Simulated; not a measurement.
Method: DFT PBE, scalar-relativistic, plane waves, PAW. All cells share a 420 eV cutoff and Γ-centred k meshes spaced at most about 0.3 Å⁻¹ (about 0.25 or finer for metals, 2π included). No spin polarisation.

Temperature and zero-point effects are left out.

**Question.** Which of these relaxed structures of Y₂Cl₃ is the lowest in energy?
A.

```cif
data_structure
_symmetry_space_group_name_H-M 'Pm-3m'
_symmetry_Int_Tables_number 221
_cell_length_a 5.2930
_cell_length_b 5.2930
_cell_length_c 5.2930
_cell_angle_alpha 90.000
_cell_angle_beta 90.000
_cell_angle_gamma 90.000
_cell_volume 148.29
loop_
_atom_site_label
_atom_site_type_symbol
_atom_site_symmetry_multiplicity
_atom_site_Wyckoff_symbol
_atom_site_fract_x
_atom_site_fract_y
_atom_site_fract_z
_atom_site_occupancy
Y1 Y 1 b 0.50000 0.50000 0.50000 1
Y2 Y 1 a 0.00000 0.00000 0.00000 1
Cl1 Cl 3 d 0.50000 0.00000 0.00000 1
```

B.

```cif
data_structure
_symmetry_space_group_name_H-M 'I4/mmm'
_symmetry_Int_Tables_number 139
_cell_length_a 3.4448
_cell_length_b 3.4448
_cell_length_c 20.6213
_cell_angle_alpha 90.000
_cell_angle_beta 90.000
_cell_angle_gamma 90.000
_cell_volume 244.71
loop_
_atom_site_label
_atom_site_type_symbol
_atom_site_symmetry_multiplicity
_atom_site_Wyckoff_symbol
_atom_site_fract_x
_atom_site_fract_y
_atom_site_fract_z
_atom_site_occupancy
Y1 Y 4 e 0.00000 0.00000 0.41299 1
Cl1 Cl 2 a 0.00000 0.00000 0.00000 1
Cl2 Cl 4 e 0.00000 0.00000 0.15715 1
```

**Answer.** B. The other, A, lies 0.47 eV/atom higher. Forms: B I4/mmm; A Pm-3m. Counting Cl atoms around Y (those within 1.25 times the shortest such distance or 1.15 times the sum of covalent radii; the shortest distance is added where it is long for a bond; a slash parts the counts of unlike sites): B has Y 8; A has Y 6/12 from 3.7 Å. Both come from invented guesses. The lowest form computed isn't among them: it has space group C2/m (No. 12), 27.7 Å³/atom, is reached from a Materials Project cell and lies 0.36 eV/atom below the best shown.

Weakly bound directions are ill-defined at this level, which has no dispersion term (I4/mmm), and this can change margins and order among such cells. In I4/mmm, Pm-3m an odd number of electrons in the primitive cell allows no gap without spin; a larger cell or a magnetic state could open one. A magnetic state wasn't ruled out in cells without spin, among them I4/mmm, Pm-3m. Cells relaxed within their symmetry can be saddle points. Some types were kept out of the candidates beforehand, so the set may lack a known form.
